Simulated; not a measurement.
**WN2: optics inputs, tried as typed**

Aim: run 3 optics inputs for WN2 as typed, and read from each log whether it ends well.

Computed with an electronic-structure code (plane waves, PAW; the settings change from run to run, as each input shows, unless a step's input says otherwise).

2 further runs of the same task are left out: 2 that didn't finish.

## (1) Starting point

The structure is trigonal, space group R-3m (No. 166). The conventional cell has a = 3.004 Å, b = 3.004 Å, c = 14.216 Å, α = 90.00°, β = 90.00°, γ = 120.00°. W (site symmetry -3m) has 6 N at 2.02 Å as nearest neighbours. Around N (site symmetry 3m) lie 3 W at 2.02 Å.

As a file:

```
CELL_PARAMETERS angstrom
1.50215 0.86727 4.73870
-1.50215 0.86727 4.73870
0.00000 -1.73453 4.73870
ATOMIC_POSITIONS crystal
W 0.00000 0.00000 0.00000
N 0.26109 0.26109 0.26109
N 0.73891 0.73891 0.73891
```

The cell was relaxed beforehand with r2SCAN+rVV10; those runs aren't shown. No spin polarisation is used; should the compound be magnetic, its bands and low-energy spectrum would differ. No run includes spin-orbit coupling, which matters for W.

For scale, an earlier run with the standard settings (r2SCAN, 10×10×10, gaussian width 0.1 eV, scissors 0 eV) gave ε∞ 25.17 (xx, yy), 8.17 (zz); tallest peak of ε₂: 16.6 at 3.85 eV.

## (2) Input 1

File input.yaml:

```yaml
crystal:
  lattice:
    - [1.5021475338, 0.867265283, 4.7386986538]
    - [-1.5021475338, 0.867265283, 4.7386986538]
    - [0.0, -1.734530566, 4.7386986537]
  atoms:
    - { symbol: W, position: [0.0, 0.0, 0.0] }
    - { symbol: "N", position: [0.2610900825, 0.2610900825, 0.2610900825] }
    - { symbol: "N", position: [0.7389099175, 0.7389099175, 0.7389099175] }
kpoints:
  mp_grid: { grid: [10, 10, 10] }
hamiltonian:
  xc: lda
scf:
  occupations: { method: fermi_dirac, width: 0.02 }
output:
  optics:
    e_range: [0, 20]
    de: 0.05
    sigma: 0.25
    scissors: 0
    scheme: fermi_dirac
    drude_damping: 0.2
    bands: auto
    kdotp_interpolation: "off"
  write_density: true
  write_potential: true
  elf: true
  volumetric_format: npy
```

Command:

```bash
$ dft run input.yaml --threads 4 --pin off --max-ram 3686MiB --backend cpu --events-out ev --progress --plain --runs-dir out
```

Output:

```text
Warning: RAYON_NUM_THREADS=4 ignored (pool sized by the plan → 4); use --threads N
basis.fft_grid_basis auto: the FFT boxes are laid along the combinations [[1, -1, 0], [0, 1, 0], [0, -1, 1]] of the cell's own vectors, 3.004, 5.046 and 3.004 Å long. The dense box has 24×36×24 points. Along the cell's own vectors, as sized, it would have 36×36×36, 2.25 times as many. Of the 12 symmetry operations that the crystal satisfies within crystal.symmetry.tolerance (time reversal apart; of a slab, those that keep its plane) the dense box along the cell's own vectors carries 12, and the one as laid loses 8 of those. basis.fft_grid_basis: typed keeps the cell's own vectors: state it where this run's energies or levels are differenced outside the engine with another run's, or held beside a run that keeps those vectors. Those combinations have planes normal to reciprocal vector 3, as the cell's own vectors have. Each planar average written beside output.write_density, output.write_potential has a row for each plane of the box: 24. The volumetric files lie along those combinations, not along the cell's own vectors: a cube or XSF file states them, and fields.json those of NumPy files.
Engine: dft, aarch64-unknown-linux-gnu
Pseudopotentials: kind: paw
Pseudopotential: W, paw, valence charge 14, recommended cutoff 420 eV (normal), W.paw
Pseudopotential: N, paw, valence charge 5, recommended cutoff 420 eV (normal), N.paw
Functional definition: SPW92
  exchange = slater_x
  correlation = pw_c
Crystal: 3 atoms, lattice volume = 37.040 Å³
Basis set: ecut = 420 eV, 693 PW (Γ), FFT grids on a1−a2, a2, −a2+a3
Bands: 16, of which v1, the nominal top of the filled ones, is band 12 counted from 1 (11 counted from 0)
Symmetry: 12 space group operations
Space group: R-3m (ITA 166), of the structure as read, at distance tolerance 3.3e-5 Å
k-points: 116 of 1000
Non-local potential: W, projectors of the file, l = 0: 3, l = 1: 2, l = 2: 2, l = 3: 1
Non-local potential: N, projectors of the file, l = 0: 2, l = 1: 2, l = 2: 1
PAW form: soft (Blöchl's): semilocal exchange-correlation on the pseudo side does not see the compensation charge
PAW frozen core: W, regenerated for the run's functional, and the local potential with it (the file was generated under x = pbe(κ = 0.804, μ = 0.2195149727645171), c = pbe(β = 0.06672455060314922))
PAW frozen core: N, regenerated for the run's functional, and the local potential with it (the file was generated under x = pbe(κ = 0.804, μ = 0.2195149727645171), c = pbe(β = 0.06672455060314922))
PAW one-centre angular grid: W, 590 points (default); XC on 64 Gauss nodes
PAW one-centre angular grid: N, 110 points (default); XC on 64 Gauss nodes
Initial density: superposition of atomic densities (neutral atoms: chi_scale 0, normalization atom), corrected by the library's trained network
Initial wavefunctions: pseudopotential atomic-orbital guess
Functional: x = slater, c = lda
SCF iter   1: F=—  HF=-10877.428884 eV  |F-HF|=—  |Δ(HF+E_count)|=         —  Δρ=1.83e-2  dr2=1.09e-1  ethr=1.77e-3  ⟨swp⟩=6.1  Hψ=10481  notcnv=0
preconditioner: auto → LDOS  [metal: Δε(μ)=0.009 eV  Ē_g=9.688 eV  σ=0.020 eV  W_gap=0.11  n_scr=8 (ndim 8)  ℏωp=24.4 eV  f_vac=0.065  D(μ)=0.74/eV (n_scr^D=2)  β→1.0]
SCF iter   2: F=—  HF=-10877.421642 eV  |F-HF|=—  |Δ(HF+E_count)|=   7.24e-3  Δρ=1.60e-2  dr2=8.97e-2  ethr=4.56e-4  ⟨swp⟩=2.4  Hψ=4134  notcnv=0
preconditioner: auto → none  [insulator: Δε(μ)=0.192 eV  Ē_g=9.802 eV  σ=0.020 eV  W_gap=0.98  n_scr=8 (ndim 8)  ℏωp=24.4 eV  f_vac=0.052  D(μ)=0.01/eV (n_scr^D=0)  ε∞_Penn≈7.2  β→0.5]
SCF iter   3: F=—  HF=-10877.402408 eV  |F-HF|=—  |Δ(HF+E_count)|=   1.92e-2  Δρ=3.92e-3  dr2=7.67e-3  ethr=3.74e-4  ⟨swp⟩=2.0  Hψ=3195  notcnv=0
SCF iter   4: F=—  HF=-10877.401301 eV  |F-HF|=—  |Δ(HF+E_count)|=   1.11e-3  Δρ=1.10e-3  dr2=2.33e-4  ethr=3.20e-5  ⟨swp⟩=2.0  Hψ=2869  notcnv=0
SCF iter   5: F=—  HF=-10877.401265 eV  |F-HF|=—  |Δ(HF+E_count)|=   3.52e-5  Δρ=2.83e-4  dr2=9.82e-6  ethr=9.69e-7  ⟨swp⟩=2.3  Hψ=2403  notcnv=0
SCF iter   6: F=—  HF=-10877.401264 eV  |F-HF|=—  |Δ(HF+E_count)|=   1.72e-6  Δρ=6.04e-5  dr2=4.97e-7  ethr=4.09e-8  ⟨swp⟩=2.3  Hψ=2589  notcnv=0
SCF iter   7: F=—  HF=-10877.401265 eV  |F-HF|=—  |Δ(HF+E_count)|=   1.15e-6  Δρ=1.01e-5  dr2=1.23e-8  ethr=2.07e-9  ⟨swp⟩=2.4  Hψ=3021  notcnv=0
SCF iter   8: F=—  HF=-10877.401265 eV  |F-HF|=—  |Δ(HF+E_count)|=   4.42e-9  Δρ=1.76e-6  dr2=9.34e-10  ethr=5.13e-11  ⟨swp⟩=2.0  Hψ=3064  notcnv=0
SCF iter   9: F=-10877.401265 eV  HF=-10877.401265 eV  |F-HF|=3.64e-12  |Δ(HF+E_count)|=  4.37e-11  Δρ=1.22e-7  dr2=3.39e-12  ethr=1.00e-12  ⟨swp⟩=2.5  Hψ=6428  notcnv=0
SCF 1 converged in 9 iterations: F = -10877.401265 eV  dr2 = 3.39e-12
NSCF: frozen V_eff on 116 k-points
output.optics: what the bands over the 57 summed would add to eps1, eps2 and the energy-loss function is held between a lower and an upper bound (6 Lanczos steps). eps1, eps2 and their loss function (loss_summed_bands) are given on every row as the summed bands alone make them. Along an axis, on a row where the two bounds hold the loss function to about 1 % of the greater of itself and 0.5 % of |1/eps|, its cell (loss_completed) is given, with the completed eps1 and eps2 that it is formed of (a cell that is left empty reads nan in the table and null in the record). The two bounds hold it so along every axis on all 400 rows up to 20.000 eV. Under auto the run first worked up to 39.062 eV and, since the loss function's greatest value, with its upper flank down to half of it, did not stand under that energy, then up to 44.100 eV. The run works to bound the rows up to 44.100 eV and no higher ones: a peak of the loss function over that energy may be left empty with no warning. To have the run work for it, set output.optics.bands.spectra_wanted_up_to to a higher energy. perfect_screening_sum, loss_f_sum_n_eff and, beside carriers, perfect_screening_limit are those of loss_summed_bands: over the bounded function the two sums would run over rows that are not all bounded, and lack what the bands left out lay past the top of the energy grid. Bounded is said of the bands left out alone, which are those that the basis at basis.ecutwfc holds: it says nothing of that cutoff, of the k-point mesh, of what the sum inside its cells errs by (eps2_relative_error), of the factors of all_electron_strengths, nor of how far the SCF is converged
SCF converged after 9 iterations
Free energy (F): -10877.401265 eV
Harris-Foulkes:  -10877.401265 eV  (|F-HF|=3.64e-12)
Internal energy: -10877.400769 eV  (E = F + TS)
E sigma→0 (E₀):  -10877.401017 eV
Entropy (-TS):   -0.000496 eV (-0.165 meV/atom)
Fermi energy:    11.112963 eV
--- Per-component energies (eV) ---
  E_band       = -221.572126
  E_kinetic    = 706.832592
  E_local      = -1765.079940  (includes V_loc(G=0)·N_el)
  E_nonlocal   = 98.270338
  E_hartree    = 647.394914
  E_xc         = -381.883170
  E_vxc        = -388.096860  (∫ρ·V_xc dr)
  E_paw        = -8544.104019  (= ΣΔE_a)
  E_vpaw       = -168.288158  (= ΣTr[D̂ρ^β])
  E_aug_tail   = 0.000093  (compensation charges beyond the density's cutoff)
  E_ewald      = -1639.274818
  E_core_change = 0.443241  (= ΣΔE_core)
  E_smearing   = -0.000496  (= −TS)
  E_closure    = -0.000000  (closes the sum)
  Σ components = -10877.401265   (vs F -10877.401265, Δ=0.00e0)
--- Band table (eV; the first three rows and the last of 116) ---
  k-point 0: bands = ["-64.1057", "-28.2849", "-28.1161", "-28.1161", "-5.3435", "-1.3688", "4.5962", "4.9636", "4.9636", "10.6891", "10.7983", "10.7983", "11.1385", "11.1385", "14.4571", "18.5683"]
  k-point 1: bands = ["-64.1018", "-28.2738", "-28.1836", "-28.1308", "-5.0975", "-1.6015", "4.7845", "5.1086", "5.1476", "9.4864", "9.8817", "10.8058", "11.9814", "12.1351", "14.4874", "18.3834"]
  k-point 2: bands = ["-64.0917", "-28.3573", "-28.2441", "-28.1690", "-4.4493", "-2.1071", "5.0171", "5.6030", "5.7452", "7.9190", "9.1253", "10.8839", "12.4650", "13.0900", "14.5505", "17.6653"]
  k-point 115: bands = ["-64.1057", "-28.2862", "-28.1162", "-28.1162", "-5.1746", "-1.8029", "4.9869", "4.9869", "5.8806", "8.8361", "10.7098", "10.7098", "11.1618", "11.1618", "14.5348", "19.1585"]
```

Wall time 12 s (4 threads of Arm Neoverse V1, shared host); peak memory 0.52 GiB.

optics.tsv begins:

```
# drude_damping_ev = 2e-1
# drude_plasma_energy_squared_ev2(xx yy zz xy xz yz) = 0.400754 0.400754 0.095981 -0.000000 0.000000 0.000000
# drude_plasma_energy_ev(xx yy zz) = 0.633051 0.633051 0.309807
# f_sum_n_eff(xx yy zz) = 22.207590 22.207590 21.844795 of n_electrons = 24.000000
# n_bands = 57
# n_bands_set_by = photon_energy
# valid_up_to_ev = 53.267187
```

The dielectric function from optics.tsv (yy equals xx), one row in 9 (narrow peaks fall between the rows):

```tsv
E (eV)	ε₂ xx	ε₂ zz	ε₁ xx	ε₁ zz
0.05	69.68	9.06	87.27	7.66
0.50	64.67	0.46	34.58	10.02
0.95	28.70	1.52	1.18	11.56
1.40	14.69	5.31	10.12	12.18
1.85	17.36	8.85	11.75	7.73
2.30	15.38	6.21	8.52	3.17
2.75	15.17	2.84	10.33	3.60
3.20	19.13	2.60	8.16	5.61
3.65	19.85	4.08	1.94	5.55
4.10	15.41	4.05	-3.35	4.35
4.55	10.27	3.27	-3.33	4.19
5.00	8.10	3.37	-2.23	4.74
5.45	6.37	4.00	-1.41	4.17
5.90	5.23	3.29	-0.02	3.66
6.35	5.25	2.96	1.55	4.34
6.80	6.39	3.79	2.36	4.77
7.25	7.58	4.60	1.65	4.05
7.70	7.50	4.14	0.61	3.04
8.15	7.38	3.35	0.24	3.42
8.60	7.76	3.51	-0.48	4.35
9.05	7.48	4.90	-1.89	5.09
9.50	6.52	7.13	-3.11	4.25
9.95	4.79	8.10	-3.76	1.25
10.40	3.31	6.08	-3.22	-1.30
10.85	2.69	3.67	-2.53	-1.14
11.30	2.31	2.72	-2.12	-0.09
11.75	1.96	2.70	-1.72	0.83
12.20	1.73	3.25	-1.37	1.12
12.65	1.57	3.55	-1.01	0.75
13.10	1.53	3.40	-0.74	0.45
13.55	1.43	3.38	-0.56	0.33
14.00	1.31	3.30	-0.22	-0.09
14.45	1.52	2.91	0.14	-0.38
14.90	1.82	2.49	0.19	-0.54
15.35	2.03	1.87	0.06	-0.45
15.80	2.06	1.55	-0.18	0.05
16.25	1.93	1.68	-0.34	0.54
16.70	1.80	2.12	-0.39	0.64
17.15	1.69	2.35	-0.48	0.30
17.60	1.47	2.18	-0.48	0.04
18.05	1.36	2.10	-0.41	0.00
18.50	1.29	2.09	-0.38	-0.25
18.95	1.20	1.72	-0.34	-0.47
19.40	1.18	1.38	-0.31	-0.36
19.85	1.11	1.24	-0.35	-0.22
```

Tallest peaks of ε₂ (mean of the periodic axes): 43.8 at 0.45 eV, 14.6 at 1.90 eV, 14.7 at 3.55 eV. At the low end of the range, 0.05 eV, ε₂ stands higher still (49.5). The bands are partly filled, so the low end hangs on the mesh and the damping.

## (3) Input 2

File input.yaml:

```yaml
crystal:
  lattice:
    - [1.5021475338, 0.867265283, 4.7386986538]
    - [-1.5021475338, 0.867265283, 4.7386986538]
    - [0.0, -1.734530566, 4.7386986537]
  atoms:
    - { symbol: W, position: [0.0, 0.0, 0.0] }
    - { symbol: "N", position: [0.2610900825, 0.2610900825, 0.2610900825] }
    - { symbol: "N", position: [0.7389099175, 0.7389099175, 0.7389099175] }
kpoints:
  mp_grid: { grid: [6, 6, 6] }
hamiltonian:
  xc: pbe
scf:
  occupations: { method: fermi_dirac, width: 0.02 }
output:
  optics:
    e_range: [2, 15]
    de: 0.1
    sigma: 0.03
    scissors: 0
    scheme: gaussian
    drude_damping: 0.05
    bands: auto
```

Command:

```bash
$ dft run input.yaml --threads 4 --pin off --max-ram 3686MiB --backend cpu --events-out ev --progress --plain --runs-dir out
```

Output:

```text
Warning: RAYON_NUM_THREADS=4 ignored (pool sized by the plan → 4); use --threads N
basis.fft_grid_basis auto: the FFT boxes are laid along the combinations [[1, 0, -1], [0, 1, -1], [0, 0, 1]] of the cell's own vectors, 3.004, 3.004 and 5.046 Å long. The dense box has 24×24×36 points. Along the cell's own vectors, as sized, it would have 36×36×36, 2.25 times as many. Of the 12 symmetry operations that the crystal satisfies within crystal.symmetry.tolerance (time reversal apart; of a slab, those that keep its plane) the dense box along the cell's own vectors carries 12, and the one as laid loses 8 of those. basis.fft_grid_basis: typed keeps the cell's own vectors: state it where this run's energies or levels are differenced outside the engine with another run's, or held beside a run that keeps those vectors.
[... 4 set-up lines as earlier in the session ...]
Functional definition: PBE
  parameter kappa = 0.804
  parameter beta = 0.06672455060314922
  exchange = pbe_x(kappa = kappa, mu = beta*pi^2/3)
  correlation = pbe_c(beta = beta)
Crystal: 3 atoms, lattice volume = 37.040 Å³
Basis set: ecut = 420 eV, 693 PW (Γ), FFT grids on a1−a3, a2−a3, a3
Bands: 16, of which v1, the nominal top of the filled ones, is band 12 counted from 1 (11 counted from 0)
[... 2 set-up lines as earlier in the session ...]
k-points: 32 of 216
[... 7 set-up lines as earlier in the session ...]
Functional: x = pbe(κ = 0.804, μ = 0.2195149727645171), c = pbe(β = 0.06672455060314922)
SCF iter   1: F=—  HF=-11152.362387 eV  |F-HF|=—  |Δ(HF+E_count)|=         —  Δρ=1.11e-2  dr2=6.22e-2  ethr=1.77e-3  ⟨swp⟩=6.2  Hψ=2908  notcnv=0
preconditioner: auto → none  [insulator: Δε(μ)=0.401 eV  Ē_g=9.878 eV  σ=0.020 eV  W_gap=1.00  n_scr=8 (ndim 8)  ℏωp=24.4 eV  f_vac=0.065  D(μ)=0.00/eV (n_scr^D=0)  ε∞_Penn≈7.1]
SCF iter   2: F=—  HF=-11152.366661 eV  |F-HF|=—  |Δ(HF+E_count)|=   4.27e-3  Δρ=1.41e-2  dr2=1.03e-1  ethr=2.59e-4  ⟨swp⟩=3.1  Hψ=1151  notcnv=0
preconditioner: auto → LDOS  [insulator: Δε(μ)=0.079 eV  Ē_g=9.743 eV  σ=0.020 eV  W_gap=0.75  n_scr=8 (ndim 8)  ℏωp=24.4 eV  f_vac=0.062  D(μ)=0.87/eV (n_scr^D=2)  ε∞_Penn≈7.3  β→1.0]
SCF iter   3: F=—  HF=-11152.349707 eV  |F-HF|=—  |Δ(HF+E_count)|=   1.70e-2  Δρ=1.84e-3  dr2=4.26e-4  ethr=2.59e-4  ⟨swp⟩=2.0  Hψ=803  notcnv=0
SCF iter   4: F=—  HF=-11152.349863 eV  |F-HF|=—  |Δ(HF+E_count)|=   1.56e-4  Δρ=3.93e-4  dr2=3.77e-5  ethr=1.77e-6  ⟨swp⟩=2.1  Hψ=832  notcnv=0
SCF iter   5: F=—  HF=-11152.349873 eV  |F-HF|=—  |Δ(HF+E_count)|=   1.03e-5  Δρ=9.53e-5  dr2=1.47e-6  ethr=1.57e-7  ⟨swp⟩=2.2  Hψ=752  notcnv=0
SCF iter   6: F=—  HF=-11152.349876 eV  |F-HF|=—  |Δ(HF+E_count)|=   2.37e-6  Δρ=1.18e-5  dr2=2.37e-8  ethr=6.15e-9  ⟨swp⟩=2.1  Hψ=801  notcnv=0
SCF iter   7: F=—  HF=-11152.349876 eV  |F-HF|=—  |Δ(HF+E_count)|=   2.46e-8  Δρ=3.07e-6  dr2=3.54e-9  ethr=9.87e-11  ⟨swp⟩=2.2  Hψ=898  notcnv=0
SCF iter   8: F=—  HF=-11152.349876 eV  |F-HF|=—  |Δ(HF+E_count)|=  2.71e-10  Δρ=2.26e-7  dr2=1.34e-11  ethr=1.48e-11  ⟨swp⟩=2.1  Hψ=750  notcnv=0
SCF iter   9: F=-11152.349876 eV  HF=-11152.349876 eV  |F-HF|=1.82e-12  |Δ(HF+E_count)|=  5.46e-12  Δρ=4.41e-8  dr2=3.58e-13  ethr=1.00e-12  ⟨swp⟩=3.1  Hψ=1243  notcnv=0
SCF 1 converged in 9 iterations: F = -11152.349876 eV  dr2 = 3.58e-13
NSCF: frozen V_eff on 32 k-points
Optics k sum: 0 of 32 k-points
[...]
output.optics: what the bands over the 54 summed would add to eps1, eps2 and the energy-loss function is held between a lower and an upper bound (7 Lanczos steps). eps1, eps2 and their loss function (loss_summed_bands) are given on every row as the summed bands alone make them. Along an axis, on a row where the two bounds hold the loss function to about 1 % of the greater of itself and 0.5 % of |1/eps|, its cell (loss_completed) is given, with the completed eps1 and eps2 that it is formed of (a cell that is left empty reads nan in the table and null in the record). The two bounds hold it so along every axis on all 131 rows up to 15.000 eV. Under auto the run first worked up to 39.062 eV and, since the loss function's greatest value, with its upper flank down to half of it, did not stand under that energy, then up to 43.958 eV. The run works to bound the rows up to 43.958 eV and no higher ones: a peak of the loss function over that energy may be left empty with no warning. To have the run work for it, set output.optics.bands.spectra_wanted_up_to to a higher energy. perfect_screening_sum, loss_f_sum_n_eff and, beside carriers, perfect_screening_limit are those of loss_summed_bands: over the bounded function the two sums would run over rows that are not all bounded, and lack what the bands left out lay past the top of the energy grid. Bounded is said of the bands left out alone, which are those that the basis at basis.ecutwfc holds: it says nothing of that cutoff, of the k-point mesh, of what the sum inside its cells errs by (eps2_relative_error), of the factors of all_electron_strengths, nor of how far the SCF is converged. The bands left out are taken at the k-points, and what their mean over the points' cells stands off that by is in neither bound: the run's estimate of it, which the test of a row counts in, is 0.01 % of |eps| at the most among the values given; where the mean stood off by over 0.5 % the points' spread read 0.1 to 3 times that
SCF converged after 9 iterations
Free energy (F): -11152.349876 eV
Harris-Foulkes:  -11152.349876 eV  (|F-HF|=1.82e-12)
Internal energy: -11152.349838 eV  (E = F + TS)
E sigma→0 (E₀):  -11152.349857 eV
Entropy (-TS):   -0.000038 eV (-0.013 meV/atom)
Fermi energy:    11.409242 eV
--- Per-component energies (eV) ---
  E_band       = -214.489600
  E_kinetic    = 708.600872
  E_local      = -1758.245968  (includes V_loc(G=0)·N_el)
  E_nonlocal   = 89.794689
  E_hartree    = 648.247253
  E_xc         = -386.007208
  E_vxc        = -389.868684  (∫ρ·V_xc dr)
  E_paw        = -8815.464763  (= ΣΔE_a)
  E_vpaw       = -161.265125  (= ΣTr[D̂ρ^β])
  E_aug_tail   = 0.000104  (compensation charges beyond the density's cutoff)
  E_ewald      = -1639.274818
  E_smearing   = -0.000038  (= −TS)
  E_closure    = 0.000000  (closes the sum)
  Σ components = -11152.349876   (vs F -11152.349876, Δ=0.00e0)
--- Band table (eV; the first three rows and the last of 32) ---
  k-point 0: bands = ["-63.8338", "-28.0306", "-27.8330", "-27.8330", "-5.1513", "-1.2897", "4.9889", "5.3221", "5.3221", "11.0627", "11.1483", "11.1483", "11.5347", "11.5347", "14.8582", "19.0405"]
  k-point 1: bands = ["-63.8237", "-28.0096", "-27.9987", "-27.8709", "-4.5160", "-1.8335", "5.3379", "5.7907", "5.8355", "8.7849", "9.6971", "11.2561", "12.7308", "13.1942", "14.9352", "18.2422"]
  k-point 2: bands = ["-63.8036", "-28.3409", "-27.9459", "-27.9420", "-3.5321", "-2.2107", "5.1468", "6.4334", "6.9958", "7.5930", "9.4069", "10.5797", "12.9735", "13.9547", "14.7948", "18.3476"]
  k-point 31: bands = ["-63.8338", "-28.0319", "-27.8330", "-27.8330", "-4.9876", "-1.6952", "5.3454", "5.3454", "6.2085", "9.2790", "11.0611", "11.0611", "11.5572", "11.5572", "14.9077", "19.5443"]
```

It took 68 s on 4 threads of Arm Neoverse V1, shared host; peak memory 0.66 GiB.

From the head of optics.tsv:

```
# eps2_relative_error = 0.0054
# drude_weight_relative_error = 0.3186
# drude_damping_ev = 5e-2
# drude_plasma_energy_squared_ev2(xx yy zz xy xz yz) = 0.171782 0.171782 0.013190 0.000000 0.000000 0.000000
# drude_plasma_energy_ev(xx yy zz) = 0.414466 0.414466 0.114847
# f_sum_n_eff(xx yy zz) = 21.716020 21.716020 21.712007 of n_electrons = 24.000000
# n_bands = 54
# n_bands_set_by = photon_energy
# valid_up_to_ev = 52.184800
```

The dielectric function from optics.tsv (yy equals xx), one row in 9 (narrow peaks fall between the rows):

```
E (eV)  ε₂ xx  ε₂ zz  ε₁ xx  ε₁ zz
  2.00  15.89  13.06   8.71   1.89
  2.90  13.28   0.62  13.59   3.80
  3.80  19.44   5.26  -0.61   3.97
  4.70   7.94   2.08  -3.64   3.37
  5.60   6.81   5.92  -0.66   1.88
  6.50   4.45   2.22   2.41   5.16
  7.40   8.12   7.01   0.41   5.38
  8.30   6.37   2.43   1.37   4.07
  9.20   6.42   5.11  -1.01   6.18
 10.10   3.90  10.62  -3.77  -0.90
 11.00   2.27   2.58  -2.02  -0.86
 11.90   1.65   1.51  -1.36   1.09
 12.80   1.79   4.13  -0.51   0.39
 13.70   1.37   3.08  -0.79  -0.51
 14.60   1.45   3.01   0.52   0.04
```

Tallest peaks of ε₂ (mean of the periodic axes): 9.5 at 2.80 eV, 16.2 at 3.30 eV, 19.2 at 3.60 eV. The range starts at 2.0 eV, above the onset, so lower lines are cut off.

(Continued in part 2 of 2.)
